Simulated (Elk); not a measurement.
# EuSe (Fm-3m): Fourier components of the computed spin density

```xyz
2
Lattice="0.0000 3.0955 3.0955 3.0955 0.0000 3.0955 3.0955 3.0955 0.0000" Properties=species:S:1:pos:R:3 pbc="T T T"
Eu    0.0000    0.0000    0.0000
Se    3.0955    3.0955    3.0955
```

The geometry is a structure as deposited in COD, held fixed and not relaxed.

Functional, mesh and filling: PBE, 9×9×9 k mesh, Fermi–Dirac smearing of 0.05 eV. Elk is version 11.2.3 with local patches, all-electron APW+lo. Site moments are integrated in spheres about the atoms. Seed fields start moments on Eu1↑.

Site moments (μB): Eu1 6.87, Se2 -0.07. Cell moment 7.00 μB.

F_M is the Fourier component of the spin density over the cell (no orbital part, no thermal factor), F_c that of the electron density; indices refer to the reciprocal vectors of the cell shown.

```csv
h k l,equivalent reflections,sin θ/λ (1/Å),size of F_M (μB/cell),size of F_c (e/cell)
0 0 0,1,0.000,6.999,97.00
0 1 0,8,0.140,5.936,26.03
0 -1 -1,6,0.162,5.503,83.23
2 1 1,12,0.228,4.598,75.52
0 -1 -2,24,0.268,4.064,?
-2 0 0,8,0.280,3.894,70.16
0 2 2,6,0.323,?,66.16
-1 2 0,24,0.352,2.967,20.30
-1 -2 -3,24,0.361,2.870,62.77
2 3 3,24,0.396,2.489,59.93
3 1 3,24,0.420,2.236,18.61
0 3 0,8,0.420,2.235,18.60
-2 -2 -4,12,0.457,1.898,55.33
2 -2 -1,48,0.478,1.717,17.44
3 -1 0,24,0.485,1.666,53.39
3 3 0,6,0.485,1.673,53.40
3 4 1,24,0.511,1.472,51.63
4 3 4,24,0.530,1.335,16.59
0 -2 -4,24,0.536,1.298,50.02
4 0 0,8,0.560,1.144,48.53
5 2 2,24,0.577,1.046,15.92
3 0 4,24,0.577,?,15.92
3 1 -2,24,0.582,1.014,47.15
-2 3 -1,48,0.604,0.898,45.86
4 5 4,24,0.620,0.822,15.37
-2 -4 1,48,0.620,0.825,15.37
```

Question: Give the missing entry: row "0 2 2", column "size of F_M (μB/cell)".

Answer: 3.331.

Question: Fill in "size of F_M (μB/cell)" for the row "3 0 4".

Answer: 1.052.

Question: What belongs in the row "0 -1 -2", column "size of F_c (e/cell)"?

Answer: 22.88.

Question: One atom carries nearly all of the moment. What form factor |F_M|/|F_M(000)| does (0 1 0) give?

Answer: 0.85 at sin θ/λ = 0.140 1/Å.

Elk makes no search for lower states. Without U a semilocal functional puts the f levels too near the Fermi level, which can change moments and the order of magnetic states; site and cell moments are spin moments. Spin–orbit coupling is left out although heavy atoms are present. With open f shells a run can end in a state that isn't the lowest. None of this fixes the real material's magnetic order: only patterns that fit the cell were computed, at zero temperature, with a functional that can overstate moments.

Run time: the Elk run behind this (2 atoms in its input) took 44 s (wall time) on 2 threads of Arm Neoverse V1. The command was `OMP_NUM_THREADS=2 elk`. The host was shared with other jobs.
